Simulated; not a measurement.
# GdTiGe, space group P4/nmm: a dry run that shows the plan

Program: the Python package of the program (0.2.0).

The script reads `gdtige.cif`:
```cif
data_GdTiGe
_cell_length_a 4.069000
_cell_length_b 4.069000
_cell_length_c 7.725000
_cell_angle_alpha 90.00000
_cell_angle_beta 90.00000
_cell_angle_gamma 90.00000
_symmetry_space_group_name_H-M 'P 1'
_symmetry_Int_Tables_number 1
loop_
_symmetry_equiv_pos_as_xyz
'x, y, z'
loop_
_atom_site_label
_atom_site_type_symbol
_atom_site_fract_x
_atom_site_fract_y
_atom_site_fract_z
Gd1 Gd    0.500000    0.000000    0.652000
Gd2 Gd    0.000000    0.500000    0.348000
Ti3 Ti    0.000000    0.000000    0.000000
Ti4 Ti    0.500000    0.500000    0.000000
Ge5 Ge    0.500000    0.000000    0.237000
Ge6 Ge    0.000000    0.500000    0.763000
```

The cells in order, each with its output:

```python
import warnings

import dft as az
from ase.io import read
```

```python
warnings.simplefilter("ignore", az.DeckWarning)
```

```python
atoms = read("gdtige.cif")
cell = az.Crystal.from_ase(atoms).moments(Gd=7)
```

```python
len(cell.resolved().sites)
```

    6

```python
calc = (
    cell.calculation()
    .pseudopotentials("paw")
    .occupations("gaussian", width=0.1)  # fractional filling near the Fermi level
    .functional(az.Functional.R2SCAN)
    .basis(550)
    .kpoints(6, 6, 4)  # the mesh must be finer for metals
    .spin("collinear")  # two spin channels
)
session = calc.session()
print("features:", ", ".join(session.active_features))
print("SCF threshold (eV):", session.dr2_threshold)
planned = session.plan(dry_run=True)
told = planned.describe()
for name in ("ecut_ev", "ecutrho_ev", "n_bands", "nominal_top_band", "n_pw_range", "fft_dense", "fft_smooth", "n_sym_ops", "cell_volume_ang3"):
    print(f"{name:18s} {told[name]}")
print("irreducible k-points and weights")
for k, weight in zip(told.kpoints_frac, told.kweights):
    print(f"  {k[0]:8.4f} {k[1]:8.4f} {k[2]:8.4f}  {weight:.5f}")
```

    features: FinerXcGrid, AnyPaw, Paw, Mgga, R2scan, FractionalOccupations, GaussianSmearing, CollinearSpin
    SCF threshold (eV): 1e-07
    ecut_ev            550.0
    ecutrho_ev         2200.0
    n_bands            62
    nominal_top_band   44
    n_pw_range         [3718, 3781]
    fft_dense          [32, 32, 60]
    fft_smooth         [32, 32, 60]
    n_sym_ops          16
    cell_volume_ang3   127.90097872499997
    irreducible k-points and weights
        0.0000   0.0000   0.0000  0.00694
        0.0000   0.0000   0.2500  0.01389
        0.0000   0.0000  -0.5000  0.00694
        0.0000   0.1667   0.0000  0.02778
        0.0000   0.1667   0.2500  0.05556
        0.0000   0.1667  -0.5000  0.02778
        0.0000   0.3333   0.0000  0.02778
        0.0000   0.3333   0.2500  0.05556
        0.0000   0.3333  -0.5000  0.02778
        0.0000  -0.5000   0.0000  0.01389
        0.0000  -0.5000   0.2500  0.02778
        0.0000  -0.5000  -0.5000  0.01389
        0.1667   0.1667   0.0000  0.02778
        0.1667   0.1667   0.2500  0.05556
        0.1667   0.1667  -0.5000  0.02778
        0.1667   0.3333   0.0000  0.05556
        0.1667   0.3333   0.2500  0.11111
        0.1667   0.3333  -0.5000  0.05556
        0.1667  -0.5000   0.0000  0.02778
        0.1667  -0.5000   0.2500  0.05556
        0.1667  -0.5000  -0.5000  0.02778
        0.3333   0.3333   0.0000  0.02778
        0.3333   0.3333   0.2500  0.05556
        0.3333   0.3333  -0.5000  0.02778
        0.3333  -0.5000   0.0000  0.02778
        0.3333  -0.5000   0.2500  0.05556
        0.3333  -0.5000  -0.5000  0.02778
       -0.5000  -0.5000   0.0000  0.00694
       -0.5000  -0.5000   0.2500  0.01389
       -0.5000  -0.5000  -0.5000  0.00694

Run time: the run behind this (6 atoms in its input) took 1.9 s of wall time on one thread of Intel Xeon Platinum 8375C (Ice Lake). The host was shared, and the program was a development build.
